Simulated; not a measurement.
# NbC (Niobocarbide) (P1): convergence with wavefunction cutoff

Aim: find how far wavefunction cutoff must go before the results for NbC (Niobocarbide) settle, at PBE. This setting moves, with any that are tied to it; all else stays.

Everything below comes from runs of the program. Logs are shortened: lines on timing, memory, paths and dates and some standing lists are left out, and cuts for length are marked.

### Step 1. The cell of the first run

The typed cell holds 2 atoms: a = 3.160 Å, b = 3.160 Å, c = 3.160 Å, α = 60.00°, β = 60.00°, γ = 60.00°.

The cell isn't the ideal one: atoms moved at random, drawn with an rms of 0.05 Å.

### Step 2. With wavefunction cutoff 200 eV

Contents of input.yaml:

```yaml
crystal:
  lattice:
    - [0.0, 2.23455, 2.23455]
    - [2.23455, 0.0, 2.23455]
    - [2.23455, 2.23455, 0.0]
  atoms:
    - { symbol: Nb, position: [-0.004261, 0.000331, 0.00776] }
    - { symbol: C, position: [0.509175, 0.516459, 0.48787] }
hamiltonian:
  xc: pbe
  pseudopotentials: { kind: paw }
kpoints:
  mp_grid: { grid: [7, 7, 7] }
scf:
  occupations: { method: gaussian, width: 0.05 }
output:
  forces: true
  stress: true
  eigenvalues: true
basis:
  ecutwfc: "200 eV"
```

Potentials or basis: built-in PAW.

Launch:

```bash
$ dft run input.yaml --threads 2 --pin off --max-ram 5632MiB --backend cpu --events-out ev --progress --plain --runs-dir out
```

Run time: 1.1 s. Hardware: 2 threads of Arm Neoverse V1, shared host; peak memory 0.27 GiB.

What came out:

| Quantity | Value |
| --- | --- |
| Free energy | -4800.7848 eV |
| Pressure | -1.5 GPa |
| Largest force | 0.787 eV/Å |
| Band gap on the k mesh | none (metal or under the smearing width) |

### Step 3. With wavefunction cutoff 250 eV

Edit input.yaml of step 2 so:

```diff
@@ -20,2 +20,2 @@
 basis:
-  ecutwfc: "200 eV"
+  ecutwfc: "250 eV"
```

Potentials or basis: built-in PAW.

Launch:

```bash
$ dft run input.yaml --threads 2 --pin off --max-ram 5632MiB --backend cpu --events-out ev --progress --plain --runs-dir out
```

It took 1.5 s on 2 threads of Arm Neoverse V1, shared host; peak memory 0.29 GiB.

What came out:

```yaml
Free_energy: -4803.4054 eV
Pressure: 2.7 GPa
Largest_force: 0.678 eV/Å
Band_gap_on_the_k_mesh: none (metal or under the smearing width)
```

### Step 4. With wavefunction cutoff 300 eV

Edit input.yaml of step 3 so:

```diff
@@ -20,2 +20,2 @@
 basis:
-  ecutwfc: "250 eV"
+  ecutwfc: "300 eV"
```

Launch:

```bash
$ dft run input.yaml --threads 2 --pin off --max-ram 5632MiB --backend cpu --events-out ev --progress --plain --runs-dir out
```

Run time: 1.6 s. Hardware: 2 threads of Arm Neoverse V1, shared host; peak memory 0.3 GiB.

Results:

* Free energy: -4804.1078 eV
* Pressure: 5.3 GPa
* Largest force: 0.776 eV/Å
* Band gap on the k mesh: none (metal or under the smearing width)

### Step 5. With wavefunction cutoff 350 eV

Edit input.yaml of step 4 so:

```diff
@@ -20,2 +20,2 @@
 basis:
-  ecutwfc: "300 eV"
+  ecutwfc: "350 eV"
```

Launch:

```bash
$ dft run input.yaml --threads 2 --pin off --max-ram 5632MiB --backend cpu --events-out ev --progress --plain --runs-dir out
```

Run time: 1.8 s. Hardware: 2 threads of Arm Neoverse V1, shared host; peak memory 0.32 GiB.

Results:

- Free energy: -4804.2546 eV
- Pressure: 4.0 GPa
- Largest force: 0.789 eV/Å
- Band gap on the k mesh: none (metal or under the smearing width)

### Step 6. With wavefunction cutoff 400 eV

Edit input.yaml of step 5 so:

```diff
@@ -20,2 +20,2 @@
 basis:
-  ecutwfc: "350 eV"
+  ecutwfc: "400 eV"
```

Potentials or basis: built-in PAW.

Launch:

```bash
$ dft run input.yaml --threads 2 --pin off --max-ram 5632MiB --backend cpu --events-out ev --progress --plain --runs-dir out
```

Wall time 2.3 s (2 threads of Arm Neoverse V1, shared host); peak memory 0.33 GiB.

It converged, with:

```yaml
Free_energy: -4804.2808 eV
Pressure: 3.9 GPa
Largest_force: 0.786 eV/Å
Band_gap_on_the_k_mesh: none (metal or under the smearing width)
```

### Step 7. With wavefunction cutoff 450 eV

Edit input.yaml of step 6 so:

```diff
@@ -20,2 +20,2 @@
 basis:
-  ecutwfc: "400 eV"
+  ecutwfc: "450 eV"
```

Launch:

```bash
$ dft run input.yaml --threads 2 --pin off --max-ram 5632MiB --backend cpu --events-out ev --progress --plain --runs-dir out
```

It took 2.6 s on 2 threads of Arm Neoverse V1, shared host; peak memory 0.34 GiB.

Results (log left out):

```yaml
Free_energy: -4804.2864 eV
Pressure: 3.9 GPa
Largest_force: 0.785 eV/Å
Band_gap_on_the_k_mesh: none (metal or under the smearing width)
```

### Step 8. With wavefunction cutoff 500 eV

Edit input.yaml of step 7 so:

```diff
@@ -20,2 +20,2 @@
 basis:
-  ecutwfc: "450 eV"
+  ecutwfc: "500 eV"
```

Launch:

```bash
$ dft run input.yaml --threads 2 --pin off --max-ram 5632MiB --backend cpu --events-out ev --progress --plain --runs-dir out
```

Run time: 2.7 s. Hardware: 2 threads of Arm Neoverse V1, shared host; peak memory 0.35 GiB.

Results (log left out):

```
Free energy            : -4804.2873 eV
Pressure               : 3.9 GPa
Largest force          : 0.785 eV/Å
Band gap on the k mesh : none (metal or under the smearing width)
```

### Step 9. With wavefunction cutoff 600 eV

Edit input.yaml of step 8 so:

```diff
@@ -20,2 +20,2 @@
 basis:
-  ecutwfc: "500 eV"
+  ecutwfc: "600 eV"
```

Potentials or basis: built-in PAW.

Launch:

```bash
$ dft run input.yaml --threads 2 --pin off --max-ram 5632MiB --backend cpu --events-out ev --progress --plain --runs-dir out
```

Wall time 3.7 s (2 threads of Arm Neoverse V1, shared host); peak memory 0.38 GiB.

It converged, with:

- Free energy: -4804.2875 eV
- Pressure: 3.9 GPa
- Largest force: 0.785 eV/Å
- Band gap on the k mesh: none (metal or under the smearing width)

### Step 10. With wavefunction cutoff 800 eV

Edit input.yaml of step 9 so:

```diff
@@ -20,2 +20,2 @@
 basis:
-  ecutwfc: "600 eV"
+  ecutwfc: "800 eV"
```

Potentials or basis: built-in PAW.

Launch:

```bash
$ dft run input.yaml --threads 2 --pin off --max-ram 5632MiB --backend cpu --events-out ev --progress --plain --runs-dir out
```

The log of the run:

```text
Warning: RAYON_NUM_THREADS=2 ignored (pool sized by the plan → 2); use --threads N
Engine: dft, aarch64-unknown-linux-gnu
Pseudopotentials: kind: paw
Pseudopotential: Nb, paw, valence charge 13, recommended cutoff 420 eV (normal), Nb.paw
Pseudopotential: C, paw, valence charge 4, recommended cutoff 420 eV (normal), C.paw
Functional definition: PBE
  parameter kappa = 0.804
  parameter beta = 0.06672455060314922
  exchange = pbe_x(kappa = kappa, mu = beta*pi^2/3)
  correlation = pbe_c(beta = beta)
Crystal: 2 atoms, lattice volume = 22.315 Å³
Basis set: ecut = 800 eV, 1139 PW (Γ), exchange–correlation on 60×60×60 points (8 copies of the dense FFT grid, shifted against one another)
Bands: 13, of which v1, the nominal top of the filled ones, is band 9 counted from 1 (8 counted from 0)
Symmetry: 1 space group operations
Space group: P1 (ITA 1), of the structure as read, at distance tolerance 2.8e-5 Å
k-points: 172 of 343 (time reversal used)
Non-local potential: Nb, projectors of the file, l = 0: 3, l = 1: 2, l = 2: 2, l = 3: 1
Non-local potential: C, projectors of the file, l = 0: 2, l = 1: 2, l = 2: 1
PAW form: soft (Blöchl's): semilocal exchange-correlation on the pseudo side does not see the compensation charge
PAW one-centre angular grid: Nb, 590 points (default); XC on 64 Gauss nodes
PAW one-centre angular grid: C, 110 points (default); XC on 64 Gauss nodes
Initial density: superposition of atomic densities (neutral atoms: chi_scale 0, normalization atom), corrected by the library's trained network
Initial wavefunctions: pseudopotential atomic-orbital guess
Functional: x = pbe(κ = 0.804, μ = 0.2195149727645171), c = pbe(β = 0.06672455060314922)
SCF iter   1: F=—  HF=-4804.290296 eV  |F-HF|=—  |Δ(HF+E_count)|=         —  Δρ=5.84e-3  dr2=9.99e-3  ethr=1.77e-3  ⟨swp⟩=5.5  Hψ=12142  notcnv=0
preconditioner: auto → none  [metal: Δε(μ)=0.006 eV  Ē_g=9.393 eV  σ=0.050 eV  W_gap=0.06  n_scr=8 (ndim 8)  ℏωp=23.6 eV  f_vac=0.000  D(μ)=1.51/eV (n_scr^D=14)  sad-step TF]
SCF iter   2: F=—  HF=-4804.289034 eV  |F-HF|=—  |Δ(HF+E_count)|=   1.26e-3  Δρ=4.15e-3  dr2=5.23e-3  ethr=5.88e-5  ⟨swp⟩=1.1  Hψ=3633  notcnv=0
SCF iter   3: F=—  HF=-4804.287922 eV  |F-HF|=—  |Δ(HF+E_count)|=   1.11e-3  Δρ=5.67e-4  dr2=9.69e-5  ethr=3.08e-5  ⟨swp⟩=2.1  Hψ=2568  notcnv=0
SCF iter   4: F=—  HF=-4804.287896 eV  |F-HF|=—  |Δ(HF+E_count)|=   2.69e-5  Δρ=1.10e-4  dr2=1.82e-6  ethr=5.70e-7  ⟨swp⟩=2.6  Hψ=3249  notcnv=0
iter 5 did not close the SCF: its close was put off for the readings that it lacked (scf_convergence_deferred on its scf_iter line)
SCF iter   5: F=-4804.287895 eV  HF=-4804.287895 eV  |F-HF|=5.62e-8  |Δ(HF+E_count)|=   1.22e-7  Δρ=2.96e-5  dr2=7.40e-8  ethr=1.07e-8  ⟨swp⟩=2.3  Hψ=3344  notcnv=0
SCF iter   6: F=-4804.287895 eV  HF=-4804.287895 eV  |F-HF|=2.33e-9  |Δ(HF+E_count)|=   8.36e-8  Δρ=6.20e-6  dr2=5.35e-9  ethr=4.35e-10  ⟨swp⟩=3.8  Hψ=8570  notcnv=0
SCF 1 converged in 6 iterations: F = -4804.287895 eV  dr2 = 5.35e-9
SCF converged after 6 iterations
Free energy (F): -4804.287895 eV
Harris-Foulkes:  -4804.287895 eV  (|F-HF|=2.33e-9)
Internal energy: -4804.285895 eV  (E = F + TS)
E sigma→0 (E₀):  -4804.286895 eV
Entropy (-TS):   -0.002001 eV (-1.000 meV/atom)
Fermi energy:    18.910382 eV
--- Per-component energies (eV) ---
  E_band       = -32.891281
  E_kinetic    = 484.933692
  E_local      = -700.975718  (includes V_loc(G=0)·N_el)
  E_nonlocal   = 143.780432
  E_hartree    = 213.351341
  E_xc         = -225.299864
  E_vxc        = -274.828848  (∫ρ·V_xc dr)
  E_paw        = -3171.353101  (= ΣΔE_a)
  E_vpaw       = -112.504547  (= ΣTr[D̂ρ^β])
  E_aug_tail   = 0.000001  (compensation charges beyond the density's cutoff)
  E_ewald      = -1548.722678
  E_smearing   = -0.002001  (= −TS)
  E_closure    = -0.000000  (closes the sum)
  Σ components = -4804.287895   (vs F -4804.287895, Δ=0.00e0)
--- Forces (eV/Å), atoms counted from 1 ---
  atom   1  Nb    -0.08030246    -0.13839697     0.76822862
  atom   2  C      0.08029712     0.13838713    -0.76818186
  max |Σ_I F_I| component: 4.68e-5 eV/Å
--- Stress (GPa, compression-positive) ---
        3.228913      -0.037573       0.230216
       -0.037573       3.274841       0.389872
        0.230216       0.389872       5.117273
  P = ⅓ Tr σ = 3.8737 GPa (38.737 kbar)
--- Band table (eV; the first three rows and the last of 172) ---
  k-point 0: bands = ["-36.9478", "-12.6728", "-12.6656", "-12.6653", "5.3797", "17.3162", "17.3289", "17.4864", "18.1930", "18.7202", "18.7730", "19.1930", "19.5824"]
  k-point 1: bands = ["-36.9277", "-12.8365", "-12.6847", "-12.6810", "5.8814", "15.7562", "16.2411", "16.3251", "18.1485", "18.1953", "19.3483", "21.8076", "21.8859"]
  k-point 2: bands = ["-36.8824", "-13.1968", "-12.7196", "-12.7159", "7.1670", "13.5500", "14.6359", "14.6547", "19.3632", "19.3780", "20.2408", "24.8824", "24.9314"]
  k-point 171: bands = ["-36.8321", "-13.4481", "-12.8654", "-12.7761", "8.5821", "11.7832", "13.9013", "14.1024", "20.4657", "20.7320", "21.9776", "25.5899", "26.7226"]
```

Wall time 4.8 s (2 threads of Arm Neoverse V1, shared host); peak memory 0.43 GiB.

What came out:

```
Free energy            : -4804.2879 eV
Pressure               : 3.9 GPa
Largest force          : 0.785 eV/Å
Band gap on the k mesh : none (metal or under the smearing width)
```

### Step 11. Result

```
wavefunction cutoff  energy less the tightest run, at zero smearing (meV/atom)  pressure (GPa)  largest force (eV/Å)  SCF cycles  CPU time (s)  peak memory (GiB)
             200 eV                                                    1751.55           -1.52                 0.787           6           2.2               0.27
             250 eV                                                     441.30            2.75                 0.678           6           2.9               0.29
             300 eV                                                      90.04            5.34                 0.776           6           3.1                0.3
             350 eV                                                      16.65            4.04                 0.789           6           3.4               0.32
             400 eV                                                       3.56            3.94                 0.786           6           4.5               0.33
             450 eV                                                       0.73            3.89                 0.785           6             5               0.34
             500 eV                                                       0.32            3.89                 0.785           6           5.2               0.35
             600 eV                                                       0.17            3.88                 0.785           6           7.2               0.38
             800 eV                                                       0.00            3.87                 0.785           6           9.4               0.43
```

Against the tightest run, the energy stays within 1 meV/atom from 450 eV on; the pressure stays within 0.1 GPa from 400 eV on; the largest force stays within 0.005 eV/Å from 350 eV on. The tightest run that finished is the yardstick and may itself not be fully converged.
